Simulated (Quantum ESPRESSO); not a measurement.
# CSO (Cm) in Quantum ESPRESSO: a series of runs

The runs below take CSO through single point, with PBE, PBE0.

Program: Quantum ESPRESSO 7.5. These are calculated values, not measurements. Logs are shortened: lines on timing, memory, paths and dates and some standing lists are left out, and cuts for length are marked.

### Step 1. The structure

It takes space group Cm (No. 8, monoclinic). The conventional cell has a = 5.201 Å, b = 7.256 Å, c = 4.245 Å, α = 90.00°, β = 102.67°, γ = 90.00°. S (site symmetry m) is surrounded by 1 C at 1.56 Å. O (site symmetry m) has 1 C at 1.18 Å as nearest neighbours. C (site symmetry m) has 1 O at 1.18 Å as nearest neighbours.

The cell comes from a database or a generator and needn't be the stable form of this composition.

### Step 2. Single point, PBE

File pw.in:

```
&CONTROL
  calculation = 'scf'
  prefix = 'pwscf'
  outdir = './tmp'
  pseudo_dir = './pseudo'
  tprnfor = .true.
  tstress = .true.
  disk_io = 'nowf'
/
&SYSTEM
  ibrav = 0
  nat = 3
  ntyp = 3
  ecutwfc = 88
  nbnd = 14
  occupations = 'smearing'
  smearing = 'fd'
  degauss = 0.00367493
/
&ELECTRONS
  conv_thr = 6d-10
  electron_maxstep = 120
  mixing_beta = 0.5
/
ATOMIC_SPECIES
S     32.0600 S_ONCV_PBE-1.2.upf
O     15.9990 O_ONCV_PBE-1.2.upf
C     12.0110 C_ONCV_PBE-1.2.upf
CELL_PARAMETERS angstrom
   2.6007160000   -3.6278610000    0.0000000000
   2.6007160000    3.6278610000    0.0000000000
  -0.9309900000    0.0000000000    4.1416230000
ATOMIC_POSITIONS crystal
S      0.3116820000    0.3116820000    0.9985050000
O      0.7837420000    0.7837420000    0.4364290000
C      0.5803870000    0.5803870000    0.2483450000
K_POINTS automatic
4 4 4 0 0 0
```

Potentials or basis: SG15 PBE 1.2.

Launch:

```console
$ OMP_NUM_THREADS=1 mpirun -n 4 pw.x -nk 2 -in pw.in > pw.out
```

pw.out:

```text
This program is part of the open-source Quantum ESPRESSO suite
     for quantum simulation of materials; please cite
[... 6 lines left out ...]
     using ibrav=0 with symmetry is DISCOURAGED, use correct ibrav instead

     K-points division:     npool     =       2
     Subspace diagonalization in iterative solution of the eigenvalue problem:
     a serial algorithm will be used

     --------------------
     sticks:   dense  smooth     PW     G-vecs:    dense   smooth      PW
     Min         944     944    278                29401    29401    4744
     Max         945     945    279                29404    29404    4747
     Sum        1889    1889    557                58805    58805    9491

     Using Slab Decomposition

     bravais-lattice index     =            0
     lattice parameter (alat)  =       8.4353  a.u.
     unit-cell volume          =     527.4007 (a.u.)^3
     number of atoms/cell      =            3
     number of atomic types    =            3
     number of electrons       =        16.00
     number of Kohn-Sham states=           14
     kinetic-energy cutoff     =      88.0000  Ry
     charge density cutoff     =     352.0000  Ry
     scf convergence threshold =      6.0E-10
     mixing beta               =       0.5000
     number of iterations used =            8  plain     mixing
     Exchange-correlation= PBE
                           (   1   4   3   4   0   0   0)

     celldm(1)=   8.435272  celldm(2)=   0.000000  celldm(3)=   0.000000
     celldm(4)=   0.000000  celldm(5)=   0.000000  celldm(6)=   0.000000

     crystal axes: (cart. coord. in units of alat)
               a(1) = (   0.582630  -0.812738   0.000000 )
               a(2) = (   0.582630   0.812738   0.000000 )
               a(3) = (  -0.208567   0.000000   0.927834 )

     reciprocal axes: (cart. coord. in units 2 pi/alat)
               b(1) = (  0.858178 -0.615205  0.192909 )
               b(2) = (  0.858178  0.615205  0.192909 )
               b(3) = ( -0.000000  0.000000  1.077779 )

     PseudoPot. # 1 for S  read from file:
     S_ONCV_PBE-1.2.upf
     Pseudo is Norm-conserving, Zval =  6.0
     Generated using ONCVPSP code by D. R. Hamann
     Using radial grid of  602 points,  4 beta functions with:
                l(1) =   0
                l(2) =   0
                l(3) =   1
                l(4) =   1

     PseudoPot. # 2 for O  read from file:
     O_ONCV_PBE-1.2.upf
     Pseudo is Norm-conserving, Zval =  6.0
     Generated using ONCVPSP code by D. R. Hamann
     Using radial grid of  602 points,  4 beta functions with:
                l(1) =   0
                l(2) =   0
                l(3) =   1
                l(4) =   1

     PseudoPot. # 3 for C  read from file:
     C_ONCV_PBE-1.2.upf
     Pseudo is Norm-conserving, Zval =  4.0
     Generated using ONCVPSP code by D. R. Hamann
     Using radial grid of  602 points,  4 beta functions with:
                l(1) =   0
                l(2) =   0
                l(3) =   1
                l(4) =   1

     atomic species   valence    mass     pseudopotential
     S                 6.00    32.06000     S ( 1.00)
     O                 6.00    15.99900     O ( 1.00)
     C                 4.00    12.01100     C ( 1.00)

      2 Sym. Ops. (no inversion) found

   Cartesian axes

     site n.     atom                  positions (alat units)
         1        S      tau(   1) = (   0.1549356   0.0000000   0.9264470  )
         2        O      tau(   2) = (   0.8222384   0.0000000   0.4049337  )
         3        C      tau(   3) = (   0.6245050  -0.0000000   0.2304230  )

     number of k points=    24  Fermi-Dirac smearing, width (Ry)=  0.0037
                       cart. coord. in units 2pi/alat
        k(    1) = (   0.0000000   0.0000000   0.0000000), wk =   0.0312500
        k(    2) = (   0.0000000   0.0000000   0.2694447), wk =   0.0625000
        k(    3) = (   0.0000000   0.0000000  -0.5388895), wk =   0.0312500
        k(    4) = (   0.2145445   0.1538012   0.0482272), wk =   0.1250000
        k(    5) = (   0.2145445   0.1538012   0.3176719), wk =   0.1250000
        k(    6) = (   0.2145445   0.1538012  -0.4906623), wk =   0.1250000
[... 16 lines left out ...]
        k(   23) = (  -0.8581779   0.0000000   0.0765360), wk =   0.0625000
        k(   24) = (  -0.8581779   0.0000000  -0.7317981), wk =   0.0312500

     Dense  grid:    58805 G-vectors     FFT dimensions: (  54,  54,  48)

     Initial potential from superposition of free atoms

     starting charge      15.9817, renormalised to      16.0000
     Starting wfcs are random

     Self-consistent Calculation

     iteration #  1     ecut=    88.00 Ry     beta= 0.50
     Davidson diagonalization with overlap
     ethr =  1.00E-02,  avg # of iterations = 10.0

     total energy              =     -63.68253087 Ry
     estimated scf accuracy    <       0.28294385 Ry
[... 57 lines left out ...]
     iteration # 10     ecut=    88.00 Ry     beta= 0.50
     Davidson diagonalization with overlap
     ethr =  1.56E-11,  avg # of iterations =  2.0

     End of self-consistent calculation

          k = 0.0000 0.0000 0.0000 (  7373 PWs)   bands (ev):

   -22.9829 -15.2442  -8.3679  -6.0474  -5.9797  -5.8997  -2.0719  -1.9621
     3.0727   3.0820   3.7270   6.5853   9.3951  10.0253
[... 33 lines left out ...]
   -22.9761 -15.2531  -7.8745  -6.6343  -6.1510  -6.0220  -2.2943  -1.8974
     3.2175   3.5637   6.0925   6.6716   7.4344   8.3081

          k =-0.4291-0.3076 0.1730 (  7349 PWs)   bands (ev):

   -22.9727 -15.2220  -8.1347  -6.3971  -6.1739  -6.1072  -2.1771  -1.9254
     3.2301   3.3980   5.7198   6.6925   7.8468   8.7381

          k =-0.4291-0.3076-0.6353 (  7348 PWs)   bands (ev):
[... 26 lines left out ...]
   -22.9752 -15.2271  -8.1544  -6.3551  -6.2034  -6.0007  -2.1949  -1.9879
     3.1397   3.4311   5.6369   6.8757   8.0506   8.4618

          k =-0.2145-0.4614 0.2212 (  7353 PWs)   bands (ev):

   -22.9718 -15.1959  -8.3491  -6.3244  -6.1944  -5.9499  -2.0975  -2.0522
     3.1981   3.2129   5.3268   7.0257   8.0276   9.3521

          k =-0.2145-0.4614-0.5871 (  7360 PWs)   bands (ev):
[... 6 lines left out ...]
   -22.9710 -15.2197  -7.9222  -6.5303  -6.2481  -6.1776  -2.3011  -2.1258
     3.5304   3.6807   6.2372   6.8675   7.8139   8.5596

          k = 0.0000-0.3076 0.0000 (  7336 PWs)   bands (ev):

   -22.9786 -15.2227  -8.3663  -6.2395  -5.9992  -5.9050  -2.0851  -2.0513
     3.0737   3.1210   4.7593   6.5450   8.5352   9.9268

          k = 0.0000-0.3076 0.2694 (  7360 PWs)   bands (ev):

   -22.9741 -15.2164  -8.1895  -6.2781  -6.1740  -6.0579  -2.2505  -2.0895
     3.2768   3.4857   5.4121   6.5496   8.5488   8.7509

          k = 0.0000-0.3076-0.5389 (  7356 PWs)   bands (ev):

   -22.9696 -15.2100  -7.9506  -6.5976  -6.1719  -6.1583  -2.3946  -2.1337
     3.5027   3.8303   6.1404   6.7908   7.5971   8.8829

          k =-0.8582 0.0000-0.1929 (  7312 PWs)   bands (ev):

   -22.9743 -15.2007  -8.3592  -6.4209  -6.0237  -5.9290  -2.1057  -2.0743
     3.0461   3.3190   5.1737   7.2817   8.0223   9.9077

          k =-0.8582 0.0000 0.0765 (  7341 PWs)   bands (ev):

   -22.9701 -15.1936  -8.1910  -6.3567  -6.2183  -6.1109  -2.2541  -2.2252
     3.4554   3.5023   5.5967   7.5765   7.6210   9.8858

          k =-0.8582 0.0000-0.7318 (  7358 PWs)   bands (ev):

   -22.9659 -15.1865  -7.9708  -6.5249  -6.2891  -6.2244  -2.4159  -2.3463
     3.7014   3.8595   5.8927   7.2066   8.2728   9.7212

     the Fermi energy is    -0.1023 ev

!    total energy              =     -63.77239691 Ry
     estimated scf accuracy    <          4.6E-11 Ry
     smearing contrib. (-TS)   =      -0.00000000 Ry
     internal energy E=F+TS    =     -63.77239691 Ry

     The total energy is F=E-TS. E is the sum of the following terms:
     one-electron contribution =     -44.56136256 Ry
     hartree contribution      =      26.76770640 Ry
     xc contribution           =     -14.75046944 Ry
     ewald contribution        =     -31.22827131 Ry

     convergence has been achieved in  10 iterations

     Forces acting on atoms (cartesian axes, Ry/au):

     atom    1 type  1   force =    -0.00826003   -0.00000000   -0.00684084
     atom    2 type  2   force =    -0.02514362   -0.00000000   -0.02258569
     atom    3 type  3   force =     0.03340365   -0.00000000    0.02942653

     Total force =     0.056913     Total SCF correction =     0.000008

     Computing stress (Cartesian axis) and pressure

          total   stress  (Ry/bohr**3)                   (kbar)     P=       -0.93
  -0.00001118  -0.00000000  -0.00004105           -1.64       -0.00       -6.04
   0.00000000   0.00000393   0.00000000            0.00        0.58        0.00
  -0.00004105   0.00000000  -0.00001172           -6.04        0.00       -1.72

=------------------------------------------------------------------------------=
   JOB DONE.
=------------------------------------------------------------------------------=
```

Run time: 11 s. Hardware: 4 MPI ranks of AMD EPYC 7R43 (Zen 3), shared host; peak memory 0.32 GiB.

What came out:

- Free energy: -867.6677 eV
- Pressure: -0.1 GPa
- Largest force: 1.145 eV/Å
- Band gap on the k mesh: 4.94 eV, indirect (least direct gap 5.03 eV)

Forces on the atoms (eV/Å):
```
S   -0.212  0.000 -0.176
O   -0.646  0.000 -0.581
C    0.859  0.000  0.757
```

Levels at points of the mesh, in eV from the valence-band top:
```csv
k point,band 4,band 5,band 6,band 7,band 8,band 9,band 10,band 11,band 12,band 13
"(0.00, 0.00, 0.00)",-4.15,-4.08,-4.00,-0.17,-0.06,4.97,4.98,5.62,8.48,11.29
"(0.00, 0.00, -0.50)",-4.77,-4.21,-4.13,-0.50,-0.02,5.20,5.64,7.94,8.52,9.30
"(0.00, -0.50, 0.00)",-4.74,-4.25,-4.12,-0.40,0.00,5.11,5.46,7.99,8.57,9.33
"(0.00, -0.50, -0.50)",-4.56,-4.23,-4.11,-0.16,-0.06,5.00,5.26,7.15,8.66,10.73
"(-0.50, -0.50, 0.00)",-4.52,-4.13,-4.03,-0.21,-0.18,4.94,5.22,7.07,9.18,9.92
"(-0.50, -0.50, -0.50)",-4.63,-4.39,-4.33,-0.52,-0.45,5.60,5.76,7.79,9.10,10.17
```

Caveat: forces of over 1 eV/Å show positions far from the minimum, so gaps and moduli don't describe the material at rest. A k mesh can miss the band edges.

(Part 1 of 2 ends here.)
